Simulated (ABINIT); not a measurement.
# BeB2 (P6/mmm) in ABINIT: single point with PBEsol

Aim: the single point of BeB2 with PBEsol.

Program: ABINIT 10.8.3 (patched build). These are calculated values, not measurements. Logs are shortened: lines on timing, memory, paths and dates and some standing lists are left out, and cuts for length are marked. The log counts tension as positive stress, the text compression.

### 1 Starting point

The structure is hexagonal, space group P6/mmm (No. 191). The conventional cell has a = 2.930 Å, b = 2.930 Å, c = 2.877 Å, α = 90.00°, β = 90.00°, γ = 120.00°. B (site symmetry -6m2) is surrounded by 3 B at 1.69 Å. Be (site symmetry 6/mmm) has 12 B at 2.22 Å as nearest neighbours.

The cell comes from a database or a generator and needn't be the stable form of this composition.

### 2 Single point, PBEsol

The input, run.abi:

```
# Pseudopotentials
pp_dirpath "./"
pseudos "B.upf, Be.upf"

# Structure
acell 3*1.0 Angstrom
rprim
     2.9296904481     0.0000000000     0.0000000000
    -1.4648452240     2.5371863533     0.0000000000
     0.0000000000     0.0000000000     2.8773350000
ntypat 2
znucl 5 4
natom 3
typat 1 1 2
xred
     0.6666666667     0.3333333333     0.5000000000
     0.3333333333     0.6666666667     0.5000000000
     0.0000000000     0.0000000000     0.0000000000

# Plane-wave basis
ecut 39.6

# k points
kptopt 1
ngkpt 8 8 7
nshiftk 1
shiftk 0.0 0.0 0.0

# Exchange and correlation
ixc -116133

# Bands and occupations
nband 9
occopt 3
tsmear 0.05 eV

# SCF cycle
nstep 100
tolvrs 1.0e-10

# Output
iomode 3
prtwf 0
prteig 0
prtebands 0
enunit 1
prtden 1
prtvha 1
prtvclmb 1
prtpot 1
prtelf 1
```

Potentials or basis: PseudoDojo NC SR PBEsol v0.4.1 standard.

Run with:

```
abinit run.abi > log 2>&1
```

run.abo:

```text
.Version 10.8.3 of ABINIT
 Symmetries : space group P6/m m m (#191); Bravais hP (primitive hexag.)
================================================================================
 Values of the parameters that define the memory need of the present run
     intxc =       0    ionmov =       0      iscf =       7    lmnmax =       4
     lnmax =       4     mgfft =      32  mpssoang =       2    mqgrid =    3001
     natom =       3  nloc_mem =       1    nspden =       1   nspinor =       1
    nsppol =       1      nsym =      24    n1xccc =    2501    ntypat =       2
    occopt =       3   xclevel =       2
       mpw =        1736          nfft =       32768          nkpt =          40
================================================================================
================================================================================

--------------------------------------------------------------------------------
------------- Echo of variables that govern the present computation ------------
--------------------------------------------------------------------------------
 -outvars: echo values of preprocessed input variables --------
            acell      1.8897261259E+00  1.8897261259E+00  1.8897261259E+00 Bohr
              amu      1.08110000E+01  9.01218200E+00
             ecut      3.96000000E+01 Hartree
           enunit           1
              ixc     -116133
         kptrlatt        8    0    0      0    8    0      0    0    7
          kptrlen      3.80616259E+01
            natom           3
            nband           9
            ngfft          32      32      32
             nkpt          40
            nstep         100
             nsym          24
           ntypat           2
           occopt           3
        prtebands           0
           prteig           0
           prtelf           1
           prtpot           1
         prtvclmb           1
           prtvha           1
            prtwf           0
            rprim      2.9296904481E+00  0.0000000000E+00  0.0000000000E+00
                      -1.4648452240E+00  2.5371863533E+00  0.0000000000E+00
                       0.0000000000E+00  0.0000000000E+00  2.8773350000E+00
          spgroup         191
           tolvrs      1.00000000E-10
           tsmear      1.83746611E-03 Hartree
            typat      1  1  2
           xangst      1.4648452241E+00  8.4572878443E-01  1.4386675000E+00
                       3.3333267682E-11  1.6914575689E+00  1.4386675000E+00
                       0.0000000000E+00  0.0000000000E+00  0.0000000000E+00
            xcart      2.7681562903E+00  1.5981957794E+00  2.7186875612E+00
                       6.2990746800E-11  3.1963915588E+00  2.7186875612E+00
                       0.0000000000E+00  0.0000000000E+00  0.0000000000E+00
             xred      6.6666666667E-01  3.3333333333E-01  5.0000000000E-01
                       3.3333333333E-01  6.6666666667E-01  5.0000000000E-01
                       0.0000000000E+00  0.0000000000E+00  0.0000000000E+00
            znucl        5.00000    4.00000

================================================================================

 chkinp: Checking input parameters for consistency.

================================================================================
== DATASET  1 ==================================================================

--- !DatasetInfo
iteration_state: {dtset: 1, }
dimensions: {natom: 3, nkpt: 40, mband: 9, nsppol: 1, nspinor: 1, nspden: 1, mpw: 1736, }
cutoff_energies: {ecut:  39.6, pawecutdg:  -1.0, }
electrons: {nelect:   1.00000000E+01, charge:   0.00000000E+00, occopt:   3.00000000E+00, tsmear:   1.83746611E-03, }
meta: {optdriver: 0, ionmov: 0, optcell: 0, iscf: 7, paral_kgb: 0, }
...

 Real(R)+Recip(G) space primitive vectors, cartesian coordinates (Bohr,Bohr^-1):
 R(1)=  5.5363126  0.0000000  0.0000000  G(1)=  0.1806256  0.1042843  0.0000000
 R(2)= -2.7681563  4.7945873  0.0000000  G(2)=  0.0000000  0.2085685  0.0000000
 R(3)=  0.0000000  0.0000000  5.4373751  G(3)=  0.0000000  0.0000000  0.1839123
 Unit cell volume ucvol=  1.4433150E+02 bohr^3
 Angles (23,13,12)=  9.00000000E+01  9.00000000E+01  1.20000000E+02 degrees

 getcut: wavevector=  0.0000  0.0000  0.0000  ngfft=  32  32  32
         ecut(hartree)=     39.600   => boxcut(ratio)=   2.04041

--- Pseudopotential description ------------------------------------------------
- pspini: atom type   1  psp file is ./B.upf
12 -116133 1 -1 1534                          pspcod,pspxc,lmax,lloc,mmax
     nproj     2     2

- pspini: atom type   2  psp file is ./Be.upf
12 -116133 1 -1 1358                          pspcod,pspxc,lmax,lloc,mmax
     nproj     2     2

   1.02660062E+02                                ecore*ucvol(ha*bohr**3)
--------------------------------------------------------------------------------

================================================================================

--- !BeginCycle
iteration_state: {dtset: 1, }
solver: {iscf: 7, nstep: 100, nline: 4, wfoptalg: 0, }
tolerances: {tolvrs: 1.00E-10, }
...

     iter   Etot(hartree)      deltaE(h)  residm     vres2
 ETOT  1  -19.698685987140    -1.970E+01 6.244E-02 2.180E+02
 ETOT  2  -19.741636047985    -4.295E-02 1.230E-02 9.997E+00
 ETOT  3  -19.743183104205    -1.547E-03 2.607E-03 9.814E-02
 ETOT  4  -19.743195280982    -1.218E-05 1.404E-03 3.779E-03
 ETOT  5  -19.743195872680    -5.917E-07 8.724E-04 3.225E-05
 ETOT  6  -19.743195877057    -4.377E-09 8.832E-04 2.138E-08
 ETOT  7  -19.743195877061    -3.649E-12 8.202E-04 1.290E-09
 ETOT  8  -19.743195877061    -1.386E-13 5.069E-04 1.464E-13

 At SCF step    8       vres2   =  1.46E-13 < tolvrs=  1.00E-10 =>converged.

 Compute ELF
--------------------------------------------------------------------------------

 Compute kinetic energy density

 Compute gradient of the electron density
 Electron Localization Function (ELF) [min:0;max:1]
)     Maximum=    9.9998E-01  at reduced coord.    0.0000    0.0000    0.0000
)     Minimum=    1.5016E-05  at reduced coord.    0.6563    0.3125    0.5000
   Integrated=    6.5167E+01

--------------------------------------------------------------------------------
 End of ELF section

 Cartesian components of stress tensor (hartree/bohr^3)
  sigma(1 1)=  6.30486345E-05  sigma(3 2)=  0.00000000E+00
  sigma(2 2)=  6.30486344E-05  sigma(3 1)=  0.00000000E+00
  sigma(3 3)=  6.22612596E-05  sigma(2 1)= -9.83586677E-14

--- !ResultsGS
iteration_state: {dtset: 1, }
comment   : Summary of ground state results
lattice_vectors:
- [  5.5363126,   0.0000000,   0.0000000, ]
- [ -2.7681563,   4.7945873,   0.0000000, ]
- [  0.0000000,   0.0000000,   5.4373751, ]
lattice_lengths: [   5.53631,    5.53631,    5.43738, ]
lattice_angles: [ 90.000,  90.000, 120.000, ] # degrees, (23, 13, 12)
lattice_volume:   1.4433150E+02
convergence: {deltae: -1.386E-13, res2:  1.464E-13, residm:  5.069E-04, diffor: null, }
etotal    :  -1.97431959E+01
entropy   :   0.00000000E+00
fermie    :   2.87968765E-01
cartesian_stress_tensor: # hartree/bohr^3
- [  6.30486345E-05,  -9.83586677E-14,   0.00000000E+00, ]
- [ -9.83586677E-14,   6.30486344E-05,   0.00000000E+00, ]
- [  0.00000000E+00,   0.00000000E+00,   6.22612596E-05, ]
pressure_GPa:  -1.8472E+00
xred      :
- [  6.6667E-01,   3.3333E-01,   5.0000E-01,  B]
- [  3.3333E-01,   6.6667E-01,   5.0000E-01,  B]
- [  0.0000E+00,   0.0000E+00,   0.0000E+00, Be]
cartesian_forces: # hartree/bohr
- [  1.62120255E-29,   3.27600605E-28,  -0.00000000E+00, ]
- [  1.62120255E-29,  -4.02480743E-28,  -0.00000000E+00, ]
- [ -3.24240510E-29,   7.48801383E-29,  -0.00000000E+00, ]
force_length_stats: {min:   8.15987390E-29, max:   4.02807123E-28, mean:   2.70802455E-28, }
...

 Integrated electronic density in atomic spheres:
 ------------------------------------------------
 Atom  Sphere_radius  Integrated_density
    1        2.00000          2.85692833
    2        2.00000          2.85692833
    3        2.00000          3.06004927
================================================================================

 ----iterations are completed or convergence reached----

 Mean square residual over all n,k,spin=   20.096E-07; max=  50.690E-05
 reduced coordinates (array xred) for    3 atoms
       0.666666666667      0.333333333333      0.500000000000
       0.333333333333      0.666666666667      0.500000000000
       0.000000000000      0.000000000000      0.000000000000
 rms dE/dt=  8.9305E-28; max dE/dt=  2.4234E-27; dE/dt below (all hartree)
    1      -0.000000000000     -0.000000000000      0.000000000000
    2      -0.000000000000      0.000000000000      0.000000000000
    3       0.000000000000      0.000000000000      0.000000000000

 cartesian coordinates (angstrom) at end:
    1      1.46484522406667     0.84572878443333     1.43866750000000
    2      0.00000000003333     1.69145756886667     1.43866750000000
    3      0.00000000000000     0.00000000000000     0.00000000000000

 cartesian forces (hartree/bohr) at end:
    1      0.00000000000000     0.00000000000000    -0.00000000000000
    2      0.00000000000000    -0.00000000000000    -0.00000000000000
    3     -0.00000000000000     0.00000000000000    -0.00000000000000
 frms,max,avg= 1.7527658E-28 4.0248074E-28   0.000E+00  0.000E+00  0.000E+00 h/b

 cartesian forces (eV/Angstrom) at end:
    1      0.00000000000000     0.00000000000000    -0.00000000000000
    2      0.00000000000000    -0.00000000000000    -0.00000000000000
    3     -0.00000000000000     0.00000000000000    -0.00000000000000
 frms,max,avg= 9.0130842E-27 2.0696392E-26   0.000E+00  0.000E+00  0.000E+00 e/A
 length scales=  1.889726125908  1.889726125908  1.889726125908 bohr
              =  1.000000000000  1.000000000000  1.000000000000 angstroms
 Fermi (or HOMO) energy (eV) =   7.83603   Average Vxc (eV)= -11.84455
 Eigenvalues (   eV  ) for nkpt=  40  k points:
 kpt#   1, nband=  9, wtk=  0.00223, kpt=  0.0000  0.0000  0.0000 (reduced coord)
 -92.37542   -6.66894    5.52236    7.71345    7.71345   11.50596   11.50596   13.23034
  17.24738
 prteigrs : prtvol=0 or 1, do not print more k-points.

--- !EnergyTerms
iteration_state     : {dtset: 1, }
comment             : Components of total free energy in Hartree
kinetic             :  1.27401938941705E+01
hartree             :  2.28266053424628E+00
xc                  : -4.84818376805933E+00
Ewald energy        : -1.31069941467182E+01
psp_core            :  7.11279662898438E-01
local_psp           : -7.48061437964411E+00
non_local_psp       : -1.00412319998482E+01
internal            : -1.97428902029546E+01
'-kT*entropy'       : -3.05674106145993E-04
total_energy        : -1.97431958770607E+01
total_energy_eV     : -5.37239728740759E+02
band_energy         : -6.23693973202023E+00
...

 Cartesian components of stress tensor (hartree/bohr^3)
  sigma(1 1)=  6.30486345E-05  sigma(3 2)=  0.00000000E+00
  sigma(2 2)=  6.30486344E-05  sigma(3 1)=  0.00000000E+00
  sigma(3 3)=  6.22612596E-05  sigma(2 1)= -9.83586677E-14

-Cartesian components of stress tensor (GPa)         [Pressure= -1.8472E+00 GPa]
- sigma(1 1)=  1.85495487E+00  sigma(3 2)=  0.00000000E+00
- sigma(2 2)=  1.85495487E+00  sigma(3 1)=  0.00000000E+00
- sigma(3 3)=  1.83178950E+00  sigma(2 1)= -2.89381191E-09

== END DATASET(S) ==============================================================
================================================================================

 -outvars: echo values of variables after computation  --------
            acell      1.8897261259E+00  1.8897261259E+00  1.8897261259E+00 Bohr
           etotal     -1.9743195877E+01
            fcart      1.6212025507E-29  3.2760060517E-28 -0.0000000000E+00
                       1.6212025507E-29 -4.0248074349E-28 -0.0000000000E+00
                      -3.2424051014E-29  7.4880138325E-29 -0.0000000000E+00
            rprim      2.9296904481E+00  0.0000000000E+00  0.0000000000E+00
                      -1.4648452240E+00  2.5371863533E+00  0.0000000000E+00
                       0.0000000000E+00  0.0000000000E+00  2.8773350000E+00
           strten      6.3048634502E-05  6.3048634420E-05  6.2261259627E-05
                       0.0000000000E+00  0.0000000000E+00 -9.8358667746E-14
           xangst      1.4648452241E+00  8.4572878443E-01  1.4386675000E+00
                       3.3333267682E-11  1.6914575689E+00  1.4386675000E+00
                       0.0000000000E+00  0.0000000000E+00  0.0000000000E+00
             xred      6.6666666667E-01  3.3333333333E-01  5.0000000000E-01
                       3.3333333333E-01  6.6666666667E-01  5.0000000000E-01
                       0.0000000000E+00  0.0000000000E+00  0.0000000000E+00
 Calculation completed.
```

Wall time 10 s (1 thread of Arm Neoverse V2, shared host); peak memory 0.07 GiB.

What came out:

```
Free energy                                           : -537.2397 eV
Pressure                                              : -1.8 GPa
Band gap on the k mesh                                : none (metal or under the smearing width)
Valence electrons inside the program's atomic spheres : B 2.86; Be 3.06
```

Levels at points of the mesh, in eV from the Fermi level:
```tsv
k point	band 2	band 3	band 4	band 5	band 6	band 7	band 8	band 9
(0.00, 0.00, 0.00)	-14.50	-2.31	-0.12	-0.12	3.67	3.67	5.39	9.41
(0.50, 0.00, 0.00)	-10.44	-9.70	-3.83	2.36	3.83	3.98	7.34	9.40
```
